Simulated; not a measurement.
## Optical constants of SnO₂

The calculation used DFT LDA, scalar-relativistic, plane waves, PAW. Cutoff 420 eV, 6×6×6 k-points (Γ-centred), Gaussian smearing of 0.01 eV. No spin polarisation.

Equilibrium structure at this level:
```xyz
12
Lattice="-3.1905 3.3391 3.3391 3.1905 -3.3391 3.3391 3.1905 3.3391 -3.3391" Properties=species:S:1:pos:R:3 pbc="T T T"
Sn    0.0000    5.0087    1.6695
Sn    3.1905   -1.6696    1.6696
Sn    1.5952    1.6696    1.6696
Sn   -1.5952    1.6696    1.6696
O     1.5953    1.6696   -0.3744
O     3.1905    2.9647    1.6696
O     4.7857    1.6696   -0.3744
O     3.1905    0.3744    1.6696
O     0.0000    2.9647    1.6695
O     0.0000    0.3744    1.6695
O    -1.5952    1.6696    3.7136
O     1.5952    1.6696    3.7136
```

Spin–orbit coupling is left out, which matters for heavy elements.

Independent-particle response (no local fields, no excitons) on a 10×10×10 mesh, broadened by 0.1 eV. Light polarised along y.

(1) Tabulate n, κ, the reflectivity and the absorption coefficient against photon energy.

(2) Where is the highest local maximum of ε₂ between 0.3 and 12 eV?

(3) How do the static value and the gaps compare?

## Answers

(1)
```
E (eV) n     κ     R  α (10⁵ cm⁻¹)
   0.1  2.14  0.00  0.13          0.00
   0.6  2.14  0.00  0.13          0.00
   1.1  2.17  0.00  0.14          0.00
   1.6  2.22  0.00  0.14          0.00
   2.1  2.35  0.14  0.16          0.29
   2.6  2.26  0.24  0.15          0.63
   3.1  2.22  0.27  0.15          0.84
   3.6  2.20  0.28  0.15          1.04
   4.1  2.19  0.30  0.15          1.23
   4.6  2.21  0.30  0.15          1.42
   5.1  2.26  0.31  0.16          1.60
   5.6  2.44  0.37  0.18          2.09
   6.1  2.35  0.62  0.19          3.86
   6.6  2.42  0.86  0.22          5.76
   7.1  1.87  1.19  0.23          8.60
   7.6  1.79  0.71  0.14          5.49
   8.1  2.00  0.67  0.15          5.51
   8.6  2.11  0.61  0.16          5.28
   9.1  2.09  0.90  0.19          8.26
   9.6  1.96  1.31  0.25         12.72
  10.1  1.60  1.12  0.20         11.48
  10.6  1.55  1.01  0.18         10.81
  11.1  1.52  0.86  0.14          9.65
  11.6  1.49  0.90  0.15         10.61
```

(2) At 9.5 eV, where ε₂ = 5.1.

(3) ε₁(0) = 4.56; on the self-consistent k mesh the Kohn–Sham gap is 1.16 eV and the least direct gap 1.16 eV.

Cost: 1 run of about 4.7 core-minutes, on Intel Xeon 6975P-C (Granite Rapids) (shared hosts).